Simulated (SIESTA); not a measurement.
Runs of SIESTA 5.4.2 on MgSe. The structure is cubic, space group Fm-3m (No. 225). Conventional cell: a = 5.451 Å, b = 5.451 Å, c = 5.451 Å, α = 90.00°, β = 90.00°, γ = 90.00°. Se (site symmetry m-3m) is surrounded by 6 Mg at 2.73 Å. Mg (site symmetry m-3m) is surrounded by 6 Se at 2.73 Å. 

| task | level | potentials or basis | cell | k mesh | wannier functions | bands left out below | projections | wannier mesh | gap on the mesh (eV) | pressure (GPa) |
| --- | --- | --- | --- | --- | --- | --- | --- | --- | --- | --- |
| Wannier functions | PBE | PseudoDojo 0.4 standard (PBE files), TZP (energy shift 0.003 Ry; two zetas on semicore shells) | atoms moved at random, drawn with an rms of 0.05 Å | 6 × 6 × 6 | 3 | 10 | ["Se:p"] | 5 × 5 × 5 | 1.89 | 3.7 |
| band structure | PBEsol | PseudoDojo 0.4 standard (PBEsol files), DZP (energy shift 0.003 Ry; two zetas on semicore shells) | as given | 8 × 8 × 8 | - | - | - | - | 1.87 | 1.9 |
| band structure | LDA | PseudoDojo 0.4 standard (LDA files), DZP (energy shift 0.003 Ry; two zetas on semicore shells) | as given | 8 × 8 × 8 | - | - | - | - | (a) | 0.1 |
| single point | PBEsol | PseudoDojo 0.4 standard (PBEsol files), DZP (energy shift 0.003 Ry; two zetas on semicore shells) | as given | 8 × 8 × 8 | - | - | - | - | 1.87 | 1.9 |

Alike in all rows: no spin polarisation; smearing fermi-dirac 0.05 eV; grid cutoff 800 Ry; energy shift 0.003 Ry.

Task: Fill in the values left out.

Result: (a) 1.76.

Caveats: the basis of atomic orbitals isn't converged, which shifts pressures, moduli and gaps.

A k mesh can miss the band edges, and the runs leave out spin-orbit coupling on Se.

Cost: 4 timed runs behind this (inputs of 2 atoms) took 20 to 31 s of wall time each, on one thread of AMD EPYC 7R43 (Zen 3) or Arm Neoverse V2. For example: PBEsol single point, 20 s; LDA band structure, 24 s; PBEsol band structure, 25 s. Each time covers all that its run computed. The hosts were shared, so the times are rough.
